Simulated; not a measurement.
**Calculated with an electronic-structure code: Cu₃SbS₄, relaxation**

The command:

```bash
dft run input.yaml --threads 2 --pin off --max-ram 2560MiB --backend cpu --events-out ev --progress --plain --runs-dir out
```

input.yaml:

```yaml
crystal:
  lattice:
    - [-2.72708189, 2.72708189, 5.45416379]
    - [2.72708189, -2.72708189, 5.45416379]
    - [2.72708189, 2.72708189, -5.45416379]
  atoms:
    - { symbol: Sb, position: [0.0, 0.0, 0.0] }
    - { symbol: S, position: [0.375, 0.375, 0.5] }
    - { symbol: S, position: [0.625, 0.125, 0.0] }
    - { symbol: S, position: [0.875, 0.875, 0.5] }
    - { symbol: S, position: [0.125, 0.625, 0.0] }
    - { symbol: Cu, position: [0.75, 0.25, 0.5] }
    - { symbol: Cu, position: [0.25, 0.75, 0.5] }
    - { symbol: Cu, position: [0.5, 0.5, 0.0] }
  symmetry: { tolerance: 0.0003 }
kpoints:
  mp_grid: { grid: [6, 6, 6], shift: [0, 0, 0] }
magnetization:
  spin_polarized: false
scf:
  occupations: { method: fermi_dirac, width: 0.0905 }
  lower_state_search: "off"
hamiltonian:
  pseudopotentials: { kind: paw }
  xc: lda
  hubbard:
    projectors: all-electron-ortho-atomic
    sites: [{ species: Cu, l: d, u: 3.57, j: 0.86 }]
basis:
  ecutwfc: 420
  fft_grid_basis: typed
relax:
  max_steps: 80
  cell: { p_target: 20.0 }
  f_tol: 0.03
output:
  forces: true
  stress: true
  eigenvalues: true
  bader: true
  populations: true
  elf: true
  write_potential: true
  volumetric_format: npy
  dos:
    e_range: [-12, 8]
    de: 0.05
    projected: { site_lists: { Cu: [Cu], S: [S], Sb: [Sb] } }
checkpoint:
  read: saved_state
```

Origin of the cell: a database entry, scaled a little.

The saved state is a converged single point of the same cell.

Steps («new basis» is an SCF on plane waves selected anew at the same cell):

```tsv
step	ΔH (meV/atom)	max force component (eV/Å)	P (GPa)	volume (Å³)	SCF iterations	step was
1	0.0	0.732	-5.23	162.25	8	accepted
2	-379.5	0.805	7.06	139.69	9	accepted
3	-457.3	0.214	31.42	119.37	9	accepted
4	-486.5	0.064	18.41	127.63	9	accepted
5	-487.5	0.016	19.96	126.43	8	accepted
6	-487.5	0.002	20.00	126.41	6	accepted
7	-486.3	0.003	19.97	126.41	8	new basis
```

Step 1, with forces in eV/Å:

```xyz
8
Lattice="-2.727 2.727 5.454 2.727 -2.727 5.454 2.727 2.727 -5.454" Properties=species:S:1:pos:R:3:forces:R:3 pbc="T T T" step=1
Sb    0.000    0.000    0.000    0.000    0.000    0.000
S     1.364    1.364    1.364    0.544    0.544    0.732
S    -1.364    1.364    4.091    0.544   -0.544   -0.732
S     1.364    1.364    6.818   -0.544   -0.544    0.732
S     1.364   -1.364    4.091   -0.544    0.544   -0.732
Cu    0.000    2.727    2.727    0.000    0.000    0.000
Cu    2.727    0.000    2.727    0.000    0.000    0.000
Cu    0.000    0.000    5.454    0.000    0.000    0.000
```

Step 2, with forces in eV/Å:

```xyz
8
Lattice="-2.594 2.594 5.189 2.594 -2.594 5.189 2.594 2.594 -5.189" Properties=species:S:1:pos:R:3:forces:R:3 pbc="T T T" step=2
Sb    0.000    0.000    0.000    0.000    0.000    0.000
S     1.320    1.320    1.328    0.716    0.716    0.805
S    -1.274    1.274    3.862    0.716   -0.716   -0.805
S     1.274    1.274    6.517   -0.716   -0.716    0.805
S     1.274   -1.274    3.862   -0.716    0.716   -0.805
Cu    0.000    2.594    2.595    0.000    0.000    0.000
Cu    2.594    0.000    2.595    0.000    0.000    0.000
Cu    0.000    0.000    5.189    0.000    0.000    0.000
```

Step 3, with forces in eV/Å:

```xyz
8
Lattice="-2.461 2.461 4.927 2.461 -2.461 4.927 2.461 2.461 -4.927" Properties=species:S:1:pos:R:3:forces:R:3 pbc="T T T" step=3
Sb    0.000    0.000    0.000    0.000    0.000    0.000
S     1.313    1.313    1.327    0.009    0.009   -0.214
S    -1.148    1.148    3.600    0.009   -0.009    0.214
S     1.148    1.148    6.253   -0.009   -0.009   -0.214
S     1.148   -1.148    3.600   -0.009    0.009    0.214
Cu    0.000    2.461    2.463    0.000    0.000    0.000
Cu    2.461    0.000    2.463    0.000    0.000    0.000
Cu    0.000    0.000    4.927    0.000    0.000    0.000
```

Step 4, with forces in eV/Å:

```xyz
8
Lattice="-2.518 2.518 5.032 2.518 -2.518 5.032 2.518 2.518 -5.032" Properties=species:S:1:pos:R:3:forces:R:3 pbc="T T T" step=4
Sb    0.000    0.000    0.000    0.000    0.000    0.000
S     1.334    1.334    1.338    0.060    0.060    0.064
S    -1.184    1.184    3.694    0.060   -0.060   -0.064
S     1.184    1.184    6.370   -0.060   -0.060    0.064
S     1.184   -1.184    3.694   -0.060    0.060   -0.064
Cu    0.000    2.518    2.516    0.000    0.000    0.000
Cu    2.518    0.000    2.516    0.000    0.000    0.000
Cu    0.000    0.000    5.032    0.000    0.000    0.000
```

Step 5, with forces in eV/Å:

```xyz
8
Lattice="-2.510 2.510 5.015 2.510 -2.510 5.015 2.510 2.510 -5.015" Properties=species:S:1:pos:R:3:forces:R:3 pbc="T T T" step=5
Sb    0.000    0.000    0.000    0.000    0.000    0.000
S     1.335    1.335    1.339   -0.007   -0.007   -0.016
S    -1.175    1.175    3.677   -0.007    0.007    0.016
S     1.175    1.175    6.354    0.007    0.007   -0.016
S     1.175   -1.175    3.677    0.007   -0.007    0.016
Cu    0.000    2.510    2.508    0.000    0.000    0.000
Cu    2.510    0.000    2.508    0.000    0.000    0.000
Cu    0.000    0.000    5.015    0.000    0.000    0.000
```

Step 7, with forces in eV/Å:

```xyz
8
Lattice="-2.511 2.511 5.013 2.511 -2.511 5.013 2.511 2.511 -5.013" Properties=species:S:1:pos:R:3:forces:R:3 pbc="T T T" step=7
Sb    0.000    0.000    0.000    0.000    0.000    0.000
S     1.335    1.335    1.337    0.000    0.000    0.003
S    -1.176    1.176    3.676    0.000    0.000   -0.003
S     1.176    1.176    6.350    0.000    0.000    0.003
S     1.176   -1.176    3.676    0.000    0.000   -0.003
Cu    0.000    2.511    2.507    0.000    0.000    0.000
Cu    2.511    0.000    2.507    0.000    0.000    0.000
Cu    0.000    0.000    5.013    0.000    0.000    0.000
```

```
Enthalpy lowered by     : 486.3 meV/atom
Volume change           : -22.09 %
Final pressure          : 19.97 GPa
Relaxation steps listed : 7
```


The run took 5 min on 2 threads of Arm Neoverse N1, with other jobs on the host, peak memory 0.74 GiB, from a saved density.
